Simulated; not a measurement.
## MgSe: the effect of functional

MgSe:

```
Se Mg
1.0
     0.00000    2.96893    2.96893
     2.96893    0.00000    2.96893
     2.96893    2.96893    0.00000
Se Mg
1 1
Direct
  0.75000 0.75000 0.75000
  0.00000 0.00000 0.00000
```

The cell comes from a database or a generator and needn't be the stable form of this composition.

Alike in all runs:

* Program: an electronic-structure code
* Task: band structure
* Potentials or basis: all-electron LAPW, scalar-relativistic
* Cutoff: 226 eV (chosen from the basis error)
* Basis error allowed: 0.001 eV/atom
* k mesh: 8 × 8 × 8
* Occupations: fermi-dirac, width 0.05 eV
* Spin: no spin polarisation

| functional | gap on the mesh (eV) | pressure (GPa) |
| --- | --- | --- |
| LDA | ? | ? |
| PBEsol | 2.52 | 0.0 |
| r2SCAN | 3.36 | 0.2 |

**Question.** What does the run with functional LDA give?

**Answer.** gap on the mesh 2.40 eV; pressure -1.6 GPa.

Wall time of the runs with 2 atoms in the input: PBEsol band structure, 14 s; LDA band structure, 15 s; r2SCAN band structure, 17 s. They ran on one thread of Intel Xeon at 2.7 GHz. Each time covers all that its run computed. The hosts were shared, and the program was a development build.
